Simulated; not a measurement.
**Structures of GaAs: which is lowest?**

Plane-wave DFT with scalar-relativistic PAW potentials, cutoff 500 eV, Γ-centred meshes chosen by cell and gap, Gaussian smearing with energies taken to zero width. Every cell was relaxed (cell and atoms) in a run of its own, within the symmetry of its start. Functional: r2SCAN.

Relaxed structures (starts from databases or built by putting these elements on another compound's sites):
A. P6_3mc, 4 atoms in the computed cell, a = 3.993 Å, c = 6.588 Å; sites (symmetry × multiplicity) Ga 3m. × 2, As 3m. × 2; start: database
B. I-4m2, 2 atoms in the computed cell, a = 5.084 Å, c = 2.891 Å; sites (symmetry × multiplicity) Ga -4m2 × 2, As -4m2 × 2; start: database
C. Fm-3m, 2 atoms in the computed cell, a = 5.329 Å; sites (symmetry × multiplicity) Ga m-3m × 4, As m-3m × 4; start: built
D. F-43m, 2 atoms in the computed cell, a = 5.666 Å; sites (symmetry × multiplicity) Ga -43m × 4, As -43m × 4; start: database

Task: Rank them by energy. Could pressure change the order?

Result:
| structure | group | E − E(lowest) (meV/atom) | V (Å³/atom) | gap on mesh (eV) |
| --- | --- | --- | --- | --- |
| D | F-43m | 0.0 | 22.74 | 0.96 |
| A | P6_3mc | 10.0 | 22.75 | 0.96 |
| C | Fm-3m | 418 | 18.92 | 0.00 |
| B | I-4m2 | 482 | 18.68 | 0.00 |

D is lowest, 10 meV/atom under A. C is denser by 3.82 Å³/atom, so pressure favours it: ΔE/ΔV, with ΔE in eV and 1 eV/Å³ = 160.2 GPa, gives about 18 GPa for equal enthalpy if both cells were rigid; at such pressures compression changes ΔV much, so this is a scale only. Other structures may lie lower than all of these, and vibrations aren't counted.

Time and hardware: 4 timed runs behind this (r2SCAN cell relaxation; inputs of 2 to 4 atoms) took 3.3 s to 4 min of wall time each, on 1 to 8 threads of various AMD EPYC, Arm Neoverse and Intel Xeon processors. Launch command of the longest: `dft run input.yaml --threads 1 --pin off --max-ram 2560MiB --backend cpu --events-out ev --progress --plain --runs-dir out`. The hosts were shared with other jobs. The program was a development build.
